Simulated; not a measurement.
# BaGa₂H₂: pressure against volume

BaGa₂H₂, P-3m1, a = 4.553 Å, c = 4.940 Å. The structure is a COD entry; whether it is the stable form wasn't checked. The program: PBE, PAW, 420 eV, Γ-centred 9×9×8 mesh on 5 atoms, Gaussian smearing 0.10 eV; no spin polarisation. Shape and atoms are relaxed at each volume; pressure is positive in compression.

```
V (Å³/atom) P (GPa)
     15.613        ?
     16.145     4.42
     16.677     2.72
     17.210     1.26
     17.742     0.01
     18.274    -1.06
     18.806    -1.98
     19.516    -3.00
```

Q: Take V0 = 17.742 Å³/atom, count pressures from its P0 = 0.01 GPa, fit the third-order Birch–Murnaghan form to the other rows, and predict the missing pressure.

A: With the Eulerian strain f = ½[(V0/V)^(2/3) − 1] and y = (P − P0)/[3f(1 + 2f)^(5/2)], the form is the line y = B0 + 1.5 B0 (B0′ − 4) f. Rows (f, y): 0.03245, 38.7; 0.02107, 38.7; 0.01025, 38.6; -0.00975, 38.4; -0.01904, 38.4; -0.03078, 38.2. Means f = 0.0007000, y = 38.500; Σ(Δf)² = 0.003004, ΣΔfΔy = 0.02384; the slope is their ratio. y = 38.49 + 7.937 f GPa, so B0 = 38.5 GPa and B0′ = 4 + 2 × (7.937)/(3 × 38.49) = 4.14. At V = 15.613, f = 0.04448, y = 38.84 and P = 6.42 GPa. The run gave 6.38 GPa, so the fit is 0.04 GPa too high, a small miss on the scale of the series.

Cost: 8 runs of about 7 core-minutes in all, on Arm Neoverse V1 (shared hosts).